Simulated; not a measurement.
# NbIr, one cell by several methods

```yaml
crystal:
  lattice:
    - [2.87648, 0.00000, 0.00000]
    - [0.00000, 2.87648, 0.00000]
    - [0.00000, 0.00000, 3.86300]
  atoms:
    - { symbol: Nb, position: [0.50000, 0.50000, 0.50000] }
    - { symbol: Ir, position: [0.00000, 0.00000, 0.00000] }
```

Atoms are numbered in the order listed.

The conventional cell has a = 2.876 Å, b = 2.876 Å, c = 3.863 Å, α = 90.00°, β = 90.00°, γ = 90.00°. Around Nb (atom 1) lie 8 Ir at 2.80 Å and 4 Nb at 2.88 Å. Around Ir (atom 2) lie 8 Nb at 2.80 Å and 4 Ir at 2.88 Å.

The cell comes from COD entry 2310164, which wasn't checked; take it as a given geometry. The listed cell was then made from it by scaling, straining or moving an atom.

No spin–orbit coupling, which matters for the heavy atoms here.

Methods: DFT, LDA, PAW with the program's default frozen-core files, scalar-relativistic; DFT, LDA, all-electron PAW with datasets made for the crystal, scalar-relativistic; DFT, LDA, all-electron LAPW, scalar-relativistic.

For PAW: a Γ-centred 14×14×11 k mesh, Fermi–Dirac smearing of 0.08 eV, cutoff 420 eV, no spin polarisation; the PAW files were made with PBE, and the program remakes their frozen cores for this functional. The crystal-made all-electron datasets (AE datasets) take a cutoff of 260 eV at this cell. LAPW targets a basis error of 0.25 meV/atom. The runs share mesh, smearing and spin set-up. Plane-wave (PAW) pressures include the program's estimate of the Pulay term.

Stress and pressure are positive in compression.

The change that made this cell: equal xx and yy strain of +1 %.

No spin–orbit coupling: at heavy atoms the gradients can be off by tens of per cent for that reason.

In a metal, gradients converge slowly with the k mesh: the values move by tens of per cent from one mesh to another, at times in sign, so only the comparison on one mesh counts.

| quantity | PAW | AE datasets | LAPW |
| --- | --- | --- | --- |
| pressure (GPa) | -11.60 | -11.58 | -11.58 |
| stress xx (GPa) | -12.33 | -12.31 | -12.31 |
| stress zz (GPa) | -10.15 | -10.13 | -10.13 |
| field gradient Vzz at Ir2 (10²¹ V/m²) | 3.82 | 3.90 | – |

PAW's pressure differs from the LAPW value by -0.02 GPa.

Run times: 3 timed runs behind this (inputs of 2 atoms) needed 3.8 to 49 s of wall time each, on one thread of AMD EPYC 9R45 (Zen 5). Launch command: `dft run input.yaml --threads 1 --pin off --max-ram 3072MiB --backend cpu --events-out ev --progress --plain --runs-dir out`. The hosts were shared, so the times are rough. The program was a development build.
